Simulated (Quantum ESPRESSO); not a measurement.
**InRh under changes of volume**

One of the cells (16.323 Å³/atom); the others are scaled copies at fixed shape and fractional positions:

```
CELL_PARAMETERS angstrom
3.19600 0.00000 0.00000
0.00000 3.19600 0.00000
0.00000 0.00000 3.19600
ATOMIC_POSITIONS crystal
In 0.50000 0.50000 0.50000
Rh 0.00000 0.00000 0.00000
```

```yaml
Program: Quantum ESPRESSO 7.5
Functional: PBEsol
Potentials_or_basis: GBRV 1.5 PBEsol
Cutoff: 762 eV
Density_cutoff: 6095 eV
k_mesh: 8 × 8 × 8
Occupations: fermi-dirac, width 0.05 eV
Spin: no spin polarisation
```

| volume (Å³/atom) | energy over the lowest point (meV/atom) | pressure (GPa) |
| --- | --- | --- |
| 15.343 | 24.73 | 10.2 |
| 15.670 | ? | ? |
| 15.996 | 0.23 | 1.7 |
| 16.323 | 0.00 | -1.8 |
| 16.649 | 6.57 | -4.9 |
| 16.976 | 19.15 | -7.7 |
| 17.302 | 37.02 | -10.1 |

Q: What does the run at 15.670 Å³/atom give?

A: Energy over the lowest point 8.15 meV/atom; pressure 5.7 GPa.

Worked out: A Birch-Murnaghan fit of order 3 (a polynomial in V^(-2/3)) to the other rows has its minimum at 16.17 Å³/atom with B0 = V·E''(V) = 175 GPa and B' = 5.1. It gives 8.12 meV/atom at 15.670 Å³/atom, against the run's 8.15, and -dE/dV = 5.9 GPa, against 5.7.

Energies are extrapolated to zero smearing.

Run times: 7 timed runs behind this (PBEsol single point; inputs of 2 atoms) took 8.7 to 9.9 s of wall time each (median 9.7 s), on 2 MPI ranks of Intel Xeon 6975P-C (Granite Rapids). Launch command: `OMP_NUM_THREADS=1 mpirun -n 2 pw.x -nk 2 -in pw.in > pw.out`. The hosts were shared, so the times are rough.
